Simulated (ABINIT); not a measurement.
## BaO in ABINIT: the effect of functional

Crystal: BaO.

```
Ba O
1.0
     0.00000    2.75000    2.75000
     2.75000    0.00000    2.75000
     2.75000    2.75000    0.00000
Ba O
1 1
Direct
  0.00000 0.00000 0.00000
  0.50000 0.50000 0.50000
```

Alike in all runs:

- Program: ABINIT 10.8.3 (patched build)
- Task: band structure
- k mesh: 8 × 8 × 8
- Occupations: fermi-dirac, width 0.05 eV
- Spin: no spin polarisation

```csv
functional,potentials or basis,cutoff,gap on the mesh (eV),pressure (GPa)
LDA,JTH PAW LDA v2.0,626 eV,?,?
PBEsol,JTH PAW PBE v2.0,626 eV,1.81,1.0
r2SCAN,JTH PAW PBE v2.0,762 eV,2.24,3.2
```

Problem. What does the run with functional LDA give?

Solution. gap on the mesh 1.78 eV; pressure -1.5 GPa.

Caveats: this set's barium file shifts pressures by 1.5 GPa and gaps by 0.1 eV against other sets; spin-orbit coupling is left out, which moves the levels of the heavy elements; the PAW data sets were made with another functional, which shifts forces and pressure a little (some runs).

Runs at the PBE level aren't shown here.

Wall times with 2 atoms in the input: LDA band structure, 56 s; PBEsol band structure, 64 s; r2SCAN band structure, 5 min. They ran on one thread of Arm Neoverse V1. Launch command: `abinit run.abi > log 2>&1`. Each time covers all that its run computed. The hosts were shared with other jobs.
